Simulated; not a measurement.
LiBH4: what a change does to the field gradients

Base: a COD entry whose atoms were relaxed with PBE, the cell held.

```yaml
crystal:
  lattice:
    - [6.44940, 0.00000, 0.00000]
    - [0.00000, 2.65350, 2.64595]
    - [0.00000, -2.65350, 2.64595]
  atoms:
    - { symbol: Li, position: [0.00000, 0.99834, 0.99834] }
    - { symbol: Li, position: [0.50000, 0.99834, 0.99834] }
    - { symbol: B, position: [0.25000, 0.48443, 0.01743] }
    - { symbol: B, position: [0.75000, 0.01743, 0.48443] }
    - { symbol: H, position: [0.25000, 0.75377, 0.19559] }
    - { symbol: H, position: [0.75000, 0.19559, 0.75377] }
    - { symbol: H, position: [0.09661, 0.47145, 0.82556] }
    - { symbol: H, position: [0.90339, 0.82556, 0.47145] }
    - { symbol: H, position: [0.40339, 0.47145, 0.82556] }
    - { symbol: H, position: [0.59661, 0.82556, 0.47145] }
    - { symbol: H, position: [0.25000, 0.25076, 0.23973] }
    - { symbol: H, position: [0.75000, 0.23973, 0.25076] }
```

Sites (sets of like atoms) are named by element and the number of their first atom in this list.

All values are calculated (DFT, PBE, plane waves and PAW, scalar-relativistic, 420 eV cutoff, Γ-centred 5×7×7 k-points, Fermi–Dirac smearing 0.02 eV), not measured.

Q: Variant: atom 9 (H) moved by 0.10 Å along (0.047, -0.088, 0.004) Å. What happens to the gradients (10²¹ V/m²)?

A: 

```tsv
site	atoms	V_zz base	η base	V_zz variant	η variant
Li1	1	-0.035	0.16	-0.034	0.17
Li2	2	-0.035	0.16	-0.033	0.40
B3	3	0.25	0.71	0.27	0.56
B4	4	0.25	0.71	0.25	0.71
H5	5	1.83	0.12	1.82	0.12
H6	6	1.83	0.12	1.83	0.12
H7	7	1.70	0.14	1.69	0.14
H8	8, 10	1.70	0.14	1.70	0.14
H9	9	1.70	0.14	1.65	0.18
H11	11	1.82	0.07	1.82	0.07
H12	12	1.82	0.07	1.82	0.07
```

The largest change of V_zz is on H9, from 1.70 to 1.65. In per cent, |V_zz| changes by -3 to 0 on H (all sites that start above 0.5). Where |V_zz| stays above 0.1, η moves most on B3, from 0.71 to 0.56. The number of symmetry-distinct sites goes from 5 to 12.

The lattice is static: at room temperature BH₄ may turn and average the couplings of its hydrogen.
For the variant: The atoms aren't relaxed after the move (largest force 0.4 eV/Å).

Timing: of two timed runs behind this (inputs of 12 atoms), the shorter took 26 s of wall time and the longer 30 s, on one thread of Arm Neoverse V2. Launch command: `dft run input.yaml --threads 1 --pin off --max-ram 2560MiB --backend cpu --events-out ev --progress --plain --runs-dir out`. The hosts were shared, and the program was a development build.
